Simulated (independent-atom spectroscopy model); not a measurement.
Simulated microprobe data: single-scattering Monte Carlo (8000 tracks, Dirac elastic cross sections, Joy-Luo stopping), k-ratios against notional pure-element standards, absorption on the way out, no fluorescence or Coster-Kronig feeding. H to Be give no line.

Q: At 10 keV and take-off angle 52.5° a compound of density 3.127 g/cm³ gives the k-ratios K Kα 0.188, Sb Lα 0.461, S Kα 0.315. It holds only these elements. What is its simplest formula?

A: The composition follows by iterating the matrix correction: KSbS₂, with mass fractions K 17.4 %, Sb 54.1 %, S 28.5 %. The matrix corrections, mass fraction over k-ratio, are K 0.92, Sb 1.17, S 0.90; the escaping fractions of the generated X-rays are K 0.95, Sb 0.96, S 0.92.

Run: 0.47 s of CPU time on 1 thread of Intel(R) Xeon(R) Processor @ 2.60GHz (shared host), peak memory 0.87 GiB. The time includes the standards where they had not yet been cached.
